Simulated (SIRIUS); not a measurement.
Crystal: Si.

```xyz
1
Lattice="2.6205 0.0000 0.0000 -1.3103 2.2695 0.0000 0.0000 0.0000 2.4664" Properties=species:S:1:pos:R:3 pbc="T T T"
Si    0.0000    0.0000    0.0000
```

This isn't the form of Si at room conditions, which is diamond.

| Quantity | Value |
| --- | --- |
| Program | SIRIUS 7.12.0 |
| Task | relaxation of cell and atoms |
| Functional | PBEsol |
| Dispersion | D3(BJ) |
| Potentials or basis | PseudoDojo 0.4.1 PBE standard (scalar relativistic) |
| Cutoff | 490 eV |
| Density cutoff | 1959 eV |
| k mesh | 12 × 12 × 11 |
| Occupations | fermi-dirac, width 0.05 eV |
| Spin | no spin polarisation |

At the start: pressure -2.8 GPa; volume 14.67 Å³/atom.

Q: Where does the relaxation end?

A: Over 3 steps the energy falls by 5.1 meV/atom and the volume is 14.31 Å³/atom (-2.5 %); space group P6/mmm (No. 191, to 0.05 Å).

Step by step:
```
step  energy change (eV)  largest force (eV/Å)  pressure (GPa)  volume (Å³)
   1              0.0000                0.0000           -2.75        14.67
   2             -0.0036                0.0000           -1.57        14.51
   3             -0.0051                0.0000            0.09        14.31
```

Final structure:
```yaml
crystal:
  lattice:
    - [2.58618, 0.00000, 0.00000]
    - [-1.29309, 2.23969, 0.00000]
    - [0.00000, 0.00000, 2.46997]
  atoms:
    - { symbol: Si, position: [0.00000, 0.00000, 0.00000] }
```

Caveat: the potentials were made for another functional, which shifts forces and pressure; pairwise dispersion overbinds metals, which lowers pressure and volume.

Cost: the PBEsol+D3(BJ) cell relaxation behind this took 12 s of wall time on one thread of Intel Xeon 6975P-C (Granite Rapids). The host was shared, so the time is rough.
